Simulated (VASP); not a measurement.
# RbCl (Pm-3m) in VASP: further runs

The runs below take RbCl through single point, with PBE.

Everything below comes from runs of VASP 6.6.1. Logs are shortened: lines on timing, memory, paths and dates and some standing lists are left out, and cuts for length are marked.

## (1) The structure

Symmetry: Pm-3m, No. 221, cubic system. The conventional cell has a = 3.742 Å, b = 3.742 Å, c = 3.742 Å, α = 90.00°, β = 90.00°, γ = 90.00°. Rb (site symmetry m-3m) is surrounded by 8 Cl at 3.24 Å. Cl (site symmetry m-3m) has 8 Rb at 3.24 Å as nearest neighbours.

Measurements of this composition are mostly on another form, of space group No. 225.

## (2) Single point, PBE

Contents of INCAR:

```
SYSTEM = RbCl
PREC     = Accurate       ! precision mode
ENCUT    = 520            ! plane-wave cutoff, eV
EDIFF    = 1E-6           ! SCF threshold, eV
ISMEAR   = -1             ! smearing method
SIGMA    = 0.02           ! smearing width, eV
LREAL    = .FALSE.        ! projectors in reciprocal space
LASPH    = .TRUE.         ! aspherical terms in the spheres
NELM     = 100            ! most SCF steps
ALGO     = Normal         ! electronic algorithm
ISIF     = 2              ! what is computed and relaxed
LWAVE    = .FALSE.        ! write WAVECAR
LCHARG   = .FALSE.        ! write CHGCAR
GGA      = PE             ! functional
NBANDS   = 15             ! bands
```

Contents of KPOINTS:

```
regular mesh
0
G
  7 7 7
  0 0 0
```

Contents of POSCAR:

```
RbCl
1.0
    3.7420000000      0.0000000000      0.0000000000
    0.0000000000      3.7420000000      0.0000000000
    0.0000000000      0.0000000000      3.7420000000
Rb Cl
1 1
Direct
    0.0000000000      0.0000000000      0.0000000000
    0.5000000000      0.5000000000      0.5000000000
```

Potentials or basis: VASP PAW PBE potentials, release 64 (Rb_sv, Cl).

On the command line:

```
$ cat potpaw_PBE.64/Rb_sv/POTCAR potpaw_PBE.64/Cl/POTCAR > POTCAR
$ mpirun -np 1 vasp_std > vasp.out
```

OUTCAR:

```text
SYSTEM = RbCl
   PREC = Accurate
   ENCUT = 520
   EDIFF = 1E-6
   ISMEAR = -1
   LREAL = .FALSE.
   LASPH = .TRUE.
   NELM = 100
   ISIF = 2
   GGA = PE

 ion  position               nearest neighbor table
   1  0.000  0.000  0.000-   2 3.24   2 3.24   2 3.24   2 3.24   2 3.24   2 3.24   2 3.24   2 3.24

   2  0.500  0.500  0.500-   1 3.24   1 3.24   1 3.24   1 3.24   1 3.24   1 3.24   1 3.24   1 3.24

  LATTYP: Found a simple cubic cell.
 ALAT       =     3.7420000000

  Lattice vectors:

 A1 = (   3.7420000000,   0.0000000000,   0.0000000000)
 A2 = (   0.0000000000,   3.7420000000,   0.0000000000)
 A3 = (   0.0000000000,   0.0000000000,   3.7420000000)

Analysis of symmetry for initial positions (statically):
=====================================================================
 Subroutine PRICEL returns:
 Original cell was already a primitive cell.

 Routine SETGRP: Setting up the symmetry group for a
 simple cubic supercell.

 Subroutine GETGRP returns: Found 48 space group operations
 (whereof 48 operations were pure point group operations)
 out of a pool of 48 trial point group operations.

The static configuration has the point symmetry O_h .

Analysis of symmetry for dynamics (positions and initial velocities):
=====================================================================
 Subroutine PRICEL returns:
 Original cell was already a primitive cell.

 Routine SETGRP: Setting up the symmetry group for a
 simple cubic supercell.

 Subroutine GETGRP returns: Found 48 space group operations
 (whereof 48 operations were pure point group operations)
 out of a pool of 48 trial point group operations.

The dynamic configuration has the point symmetry O_h .

 Subroutine INISYM returns: Found 48 space group operations
 (whereof 48 operations are pure point group operations),
 and found     1 'primitive' translations

----------------------------------------------------------------------------------------

                                     Primitive cell

  volume of cell :      52.3976

  direct lattice vectors                    reciprocal lattice vectors
     3.742000000  0.000000000  0.000000000     0.267236772  0.000000000  0.000000000
     0.000000000  3.742000000  0.000000000     0.000000000  0.267236772  0.000000000
     0.000000000  0.000000000  3.742000000     0.000000000  0.000000000  0.267236772

  length of vectors
     3.742000000  3.742000000  3.742000000     0.267236772  0.267236772  0.267236772

  position of ions in fractional coordinates (direct lattice)
     0.000000000  0.000000000  0.000000000
     0.500000000  0.500000000  0.500000000
[... 79 lines left out ...]
   ISYM   =      2    0-nonsym 1-usesym 2-fastsym
   POTIM  = 0.5000    time-step for ionic-motion
   TEBEG  =    0.0;   TEEND  =   0.0 temperature during run
   PSTRESS=    0.0 pullay stress
   NELECT =      16.0000    total number of electrons
   NUPDOWN=      -1.0000    fix difference up-down
   EMIN   =  10.00;   EMAX   =-10.00  energy-range for DOS
   EFERMI =   0.00;   METHOD = LEGACY
   ISMEAR =    -1;   SIGMA  =   0.02  broadening in eV -4-tet -1-fermi 0-gaus
   EFERMI_NEDOS =   21; number of points for ismear=-14 and -15
   IALGO  =     38    algorithm
   IMIX   =      4    mixing-type and parameters
     AMIX     =   0.40;   BMIX     =  1.00
     AMIX_MAG =   1.60;   BMIX_MAG =  1.00
  volume/ion in A,a.u.               =      26.20       176.80
  Fermi-wavevector in a.u.,A,eV,Ry     =   1.102413  2.083259 16.535360  1.215315
  Thomas-Fermi vector in A             =   2.238856
   LORBIT       =      0    0 simple, 1 ext, 2 COOP (PROOUT), +10 PAW based schemes
   GGA     = PE    functional components
[... 5 lines left out ...]
 non-spin polarized calculation
  energy-cutoff  :      520.00
  volume of cell :       52.40
 maximum number of plane-waves:      1422
 NGX is ok and might be reduce to    28
   NGX = 13   NGY = 13   NGZ = 13

 number of electron      15.9999999 magnetization

 Free energy of the ion-electron system (eV)
  ---------------------------------------------------
  ext. energy  EPLUGINS =         0.00000000
  ---------------------------------------------------
  free energy    TOTEN  =        -6.38546003 eV

  energy without entropy =       -6.38546003  energy(sigma->0) =       -6.38546003

 E-fermi :   0.5058     XC(G=0):  -8.8476

 val. band max:        0.0257920702   @ k =   0.4286   0.4286   0.0000
 cond. band min:       5.8001844761   @ k =   0.0000   0.0000   0.0000
 fundamental gap:      5.7743924058
 Fermi energy:         0.5057501115

 k-point     1 :       0.0000    0.0000    0.0000
  band No.  band energies     occupation
      1     -24.2694      2.00000
      2     -12.5858      2.00000
      3      -8.1205      2.00000
      4      -8.1205      2.00000
      5      -8.1205      2.00000
      6      -0.0072      2.00000
      7      -0.0072      2.00000
      8      -0.0072      2.00000
      9       5.8002      0.00000
     10       6.1352      0.00000
     11       6.1352      0.00000
     12      11.5393      0.00000
     13      11.5393      0.00000
     14      11.5393      0.00000
[... 329 lines left out ...]
      2     -12.1681      2.00000
      3      -8.5938      2.00000
      4      -8.5758      2.00000
      5      -8.5758      2.00000
      6      -1.4564      2.00000
      7      -1.4564      2.00000
      8      -1.3431      2.00000
      9       9.4239      0.00000
     10      10.0187      0.00000
     11      10.0187      0.00000
     12      10.8432      0.00000
     13      10.8432      0.00000
     14      10.9362      0.00000
     15      14.6578      0.00000

------------------------ aborting loop because EDIFF is reached ----------------------------------------

  FORCE on cell =-STRESS in cart. coord.  units (eV):
  Direction    XX          YY          ZZ          XY          YZ          ZX
  --------------------------------------------------------------------------------------
  -------------------------------------------------------------------------------------
  Total        1.8051076      1.8051076      1.8051076     -0.0000000      0.0000000     -0.0000000
  in kB       55.1953289     55.1953289     55.1953289     -0.0000000      0.0000000     -0.0000000
  external PRESSURE =      55.1953289 kB  Pullay stress =       0.0000000 kB

 VOLUME and BASIS-vectors are now :
 -----------------------------------------------------------------------------
  energy-cutoff  :      520.00
  volume of cell :       52.40
      direct lattice vectors                 reciprocal lattice vectors
     3.742000000  0.000000000  0.000000000     0.267236772  0.000000000  0.000000000
     0.000000000  3.742000000  0.000000000     0.000000000  0.267236772  0.000000000
     0.000000000  0.000000000  3.742000000     0.000000000  0.000000000  0.267236772

 POSITION                                       TOTAL-FORCE (eV/Angst)
 -----------------------------------------------------------------------------------
      0.00000      0.00000      0.00000         0.000000      0.000000      0.000000
      1.87100      1.87100      1.87100         0.000000      0.000000      0.000000
 -----------------------------------------------------------------------------------
    total drift:                                0.000000      0.000000      0.000000

  FREE ENERGIE OF THE ION-ELECTRON SYSTEM (eV)
  ---------------------------------------------------
  free  energy   TOTEN  =        -6.3854600330 eV

  energy  without entropy=       -6.3854600330  energy(sigma->0) =       -6.38546003
```

OSZICAR:

```text
N       E                     dE             d eps       ncg     rms          rms(c)
DAV:   1     0.789552235843E+02    0.78955E+02   -0.74602E+03   600   0.969E+02
DAV:   2    -0.209547418621E+01   -0.81051E+02   -0.75526E+02   868   0.179E+02
DAV:   3    -0.660771366294E+01   -0.45122E+01   -0.44937E+01   775   0.423E+01
DAV:   4    -0.671747075206E+01   -0.10976E+00   -0.10974E+00   869   0.648E+00
DAV:   5    -0.671838245956E+01   -0.91171E-03   -0.91169E-03   825   0.529E-01    0.389E+00
DAV:   6    -0.641872123772E+01    0.29966E+00   -0.31389E-01   733   0.348E+00    0.302E+00
DAV:   7    -0.638353161290E+01    0.35190E-01   -0.11015E-01   782   0.213E+00    0.167E+00
DAV:   8    -0.638544191870E+01   -0.19103E-02   -0.14280E-02   708   0.773E-01    0.170E-01
DAV:   9    -0.638531897400E+01    0.12294E-03   -0.74128E-04   789   0.172E-01    0.943E-02
DAV:  10    -0.638545237584E+01   -0.13340E-03   -0.25266E-04   723   0.109E-01    0.170E-02
DAV:  11    -0.638545820843E+01   -0.58326E-05   -0.62363E-06   796   0.178E-02    0.101E-02
DAV:  12    -0.638545995926E+01   -0.17508E-05   -0.34292E-06   670   0.147E-02    0.117E-03
DAV:  13    -0.638546003303E+01   -0.73771E-07   -0.15428E-07   440   0.298E-03
   1 F= -.63854600E+01 E0= -.63854600E+01  d E =-.149065E-11
```

stdout:

```text
POSCAR found type information on POSCAR RbCl
 POSCAR found :  2 types and       2 ions
 scaLAPACK will be used
 LDA part: xc-table for (Slater+PW92), standard interpolation
 POSCAR, INCAR and KPOINTS ok, starting setup
 FFT: planning ... GRIDC
 FFT: planning ... GRID_SOFT
 FFT: planning ... GRID
 WAVECAR not read
 entering main loop
```

Run time: 21 s. Hardware: 1 thread of Intel Xeon Platinum 8175M at 2.50GHz (Skylake/Cascade Lake), shared host; peak memory 0.16 GiB.

What came out:

| Quantity | Value |
| --- | --- |
| Free energy | -6.3855 eV |
| Pressure | 5.5 GPa |
| Band gap on the k mesh | 5.77 eV, indirect (least direct gap 5.81 eV) |

Caveat: an odd mesh through Γ misses points on the zone boundary, where band edges often lie. Expect the measured gap to be larger: semilocal functionals such as PBE lack the derivative discontinuity.

## (3) Single point, PBE (volume scaled by 0.98)

Contents of INCAR:

```
SYSTEM = RbCl
ALGO     = Normal         ! electronic algorithm
EDIFF    = 1E-6           ! SCF threshold, eV
ENCUT    = 520            ! plane-wave cutoff, eV
GGA      = PE             ! functional
ISIF     = 2              ! what is computed and relaxed
ISMEAR   = -1             ! smearing method
LASPH    = .TRUE.         ! aspherical terms in the spheres
LCHARG   = .TRUE.         ! write CHGCAR
LELF     = .TRUE.         ! ELF
LREAL    = .FALSE.        ! projectors in reciprocal space
LVHAR    = .TRUE.       
LWAVE    = .FALSE.        ! write WAVECAR
NBANDS   = 15             ! bands
NELM     = 80             ! most SCF steps
PREC     = Accurate       ! precision mode
SIGMA    = 0.02           ! smearing width, eV
```

Contents of KPOINTS:

```
k-points
0
G
  7 7 7
  0 0 0
```

Contents of POSCAR:

```
RbCl
1.0
    3.7168851493      0.0000000000      0.0000000000
    0.0000000000      3.7168851493      0.0000000000
    0.0000000000      0.0000000000      3.7168851493
Rb Cl
1 1
Direct
    0.0000000000      0.0000000000      0.0000000000
    0.5000000000      0.5000000000      0.5000000000
```

Potentials or basis: VASP PAW PBE potentials, release 64 (Rb_sv, Cl).

On the command line:

```
$ cat potpaw_PBE.64/Rb_sv/POTCAR potpaw_PBE.64/Cl/POTCAR > POTCAR
$ mpirun -np 1 vasp_std > vasp.out
```

OUTCAR:

```text
SYSTEM = RbCl
   EDIFF = 1E-6
   ENCUT = 520
   GGA = PE
   ISIF = 2
   ISMEAR = -1
   LASPH = .TRUE.
   LREAL = .FALSE.
   NELM = 80
   PREC = Accurate

 ion  position               nearest neighbor table
   1  0.000  0.000  0.000-   2 3.22   2 3.22   2 3.22   2 3.22   2 3.22   2 3.22   2 3.22   2 3.22

   2  0.500  0.500  0.500-   1 3.22   1 3.22   1 3.22   1 3.22   1 3.22   1 3.22   1 3.22   1 3.22

  LATTYP: Found a simple cubic cell.
 ALAT       =     3.7168851493

  Lattice vectors:

 A1 = (   3.7168851493,   0.0000000000,   0.0000000000)
 A2 = (   0.0000000000,   3.7168851493,   0.0000000000)
 A3 = (   0.0000000000,   0.0000000000,   3.7168851493)

Analysis of symmetry for initial positions (statically):
=====================================================================
 Subroutine PRICEL returns:
 Original cell was already a primitive cell.

 Routine SETGRP: Setting up the symmetry group for a
 simple cubic supercell.

 Subroutine GETGRP returns: Found 48 space group operations
 (whereof 48 operations were pure point group operations)
 out of a pool of 48 trial point group operations.

The static configuration has the point symmetry O_h .

Analysis of symmetry for dynamics (positions and initial velocities):
=====================================================================
 Subroutine PRICEL returns:
 Original cell was already a primitive cell.

 Routine SETGRP: Setting up the symmetry group for a
 simple cubic supercell.

 Subroutine GETGRP returns: Found 48 space group operations
 (whereof 48 operations were pure point group operations)
 out of a pool of 48 trial point group operations.

The dynamic configuration has the point symmetry O_h .

 Subroutine INISYM returns: Found 48 space group operations
 (whereof 48 operations are pure point group operations),
 and found     1 'primitive' translations

----------------------------------------------------------------------------------------

[... 112 lines left out ...]
   GGA     = PE    functional components
[... 5 lines left out ...]
 non-spin polarized calculation
  energy-cutoff  :      520.00
  volume of cell :       51.35
 maximum number of plane-waves:      1398
 NGX is ok and might be reduce to    28
   NGX = 13   NGY = 13   NGZ = 13

 number of electron      15.9999997 magnetization

 Free energy of the ion-electron system (eV)
  ---------------------------------------------------
  ext. energy  EPLUGINS =         0.00000000
  ---------------------------------------------------
  free energy    TOTEN  =        -6.34632798 eV

  energy without entropy =       -6.34632798  energy(sigma->0) =       -6.34632798

 E-fermi :   0.5706     XC(G=0):  -8.9425

 val. band max:        0.1437598804   @ k =   0.4286   0.4286   0.0000
 cond. band min:       6.0388578475   @ k =   0.0000   0.0000   0.0000
 fundamental gap:      5.8950979671
 Fermi energy:         0.5706210312

 k-point     1 :       0.0000    0.0000    0.0000
  band No.  band energies     occupation
      1     -24.1275      2.00000
      2     -12.5036      2.00000
      3      -7.9675      2.00000
      4      -7.9675      2.00000
      5      -7.9675      2.00000
      6       0.1191      2.00000
      7       0.1191      2.00000
      8       0.1191      2.00000
      9       6.0389      0.00000
     10       6.2236      0.00000
     11       6.2236      0.00000
     12      11.7219      0.00000
     13      11.7219      0.00000
     14      11.7219      0.00000
[... 329 lines left out ...]
      2     -12.0667      2.00000
      3      -8.4653      2.00000
      4      -8.4457      2.00000
      5      -8.4457      2.00000
      6      -1.3915      2.00000
      7      -1.3915      2.00000
      8      -1.2703      2.00000
      9       9.6144      0.00000
     10      10.2252      0.00000
     11      10.2252      0.00000
     12      11.0847      0.00000
     13      11.0847      0.00000
     14      11.1957      0.00000
     15      14.9253      0.00000

------------------------ aborting loop because EDIFF is reached ----------------------------------------

  FORCE on cell =-STRESS in cart. coord.  units (eV):
  Direction    XX          YY          ZZ          XY          YZ          ZX
  --------------------------------------------------------------------------------------
  -------------------------------------------------------------------------------------
  Total        2.0461531      2.0461531      2.0461531     -0.0000000     -0.0000000      0.0000000
  in kB       63.8427046     63.8427046     63.8427046     -0.0000000     -0.0000000      0.0000000
  external PRESSURE =      63.8427046 kB  Pullay stress =       0.0000000 kB

 VOLUME and BASIS-vectors are now :
 -----------------------------------------------------------------------------
  energy-cutoff  :      520.00
  volume of cell :       51.35
      direct lattice vectors                 reciprocal lattice vectors
     3.716885149  0.000000000  0.000000000     0.269042480  0.000000000  0.000000000
     0.000000000  3.716885149  0.000000000     0.000000000  0.269042480  0.000000000
     0.000000000  0.000000000  3.716885149     0.000000000  0.000000000  0.269042480

 POSITION                                       TOTAL-FORCE (eV/Angst)
 -----------------------------------------------------------------------------------
      0.00000      0.00000      0.00000         0.000000      0.000000      0.000000
      1.85844      1.85844      1.85844         0.000000      0.000000      0.000000
 -----------------------------------------------------------------------------------
    total drift:                               -0.000000      0.000000      0.000000

  FREE ENERGIE OF THE ION-ELECTRON SYSTEM (eV)
  ---------------------------------------------------
  free  energy   TOTEN  =        -6.3463279846 eV

  energy  without entropy=       -6.3463279846  energy(sigma->0) =       -6.34632798
```

OSZICAR:

```text
N       E                     dE             d eps       ncg     rms          rms(c)
DAV:   1     0.773405907905E+02    0.77341E+02   -0.74365E+03   600   0.974E+02
DAV:   2    -0.209215829514E+01   -0.79433E+02   -0.73160E+02   885   0.176E+02
DAV:   3    -0.656206512492E+01   -0.44699E+01   -0.44454E+01   782   0.413E+01
DAV:   4    -0.667544528317E+01   -0.11338E+00   -0.11336E+00   860   0.631E+00
DAV:   5    -0.667688984611E+01   -0.14446E-02   -0.14446E-02   833   0.608E-01    0.407E+00
DAV:   6    -0.637917322416E+01    0.29772E+00   -0.31015E-01   761   0.351E+00    0.315E+00
DAV:   7    -0.634440244633E+01    0.34771E-01   -0.11225E-01   782   0.217E+00    0.171E+00
DAV:   8    -0.634632647802E+01   -0.19240E-02   -0.14136E-02   702   0.770E-01    0.162E-01
DAV:   9    -0.634619601639E+01    0.13046E-03   -0.68976E-04   796   0.168E-01    0.934E-02
DAV:  10    -0.634632006859E+01   -0.12405E-03   -0.24753E-04   723   0.107E-01    0.165E-02
DAV:  11    -0.634632623256E+01   -0.61640E-05   -0.64421E-06   825   0.181E-02    0.974E-03
DAV:  12    -0.634632790434E+01   -0.16718E-05   -0.33059E-06   663   0.148E-02    0.988E-04
DAV:  13    -0.634632798462E+01   -0.80279E-07   -0.15144E-07   447   0.297E-03
   1 F= -.63463280E+01 E0= -.63463280E+01  d E =-.194723E-10
```

It took 26 s on 1 thread of Intel Xeon Platinum 8175M at 2.50GHz (Skylake/Cascade Lake), shared host; peak memory 0.15 GiB.

What came out:

```
Free energy            : -6.3463 eV
Pressure               : 6.4 GPa
Band gap on the k mesh : 5.90 eV, indirect (least direct gap 5.92 eV)
```

Caveat: an odd mesh through Γ misses points on the zone boundary, where band edges often lie.
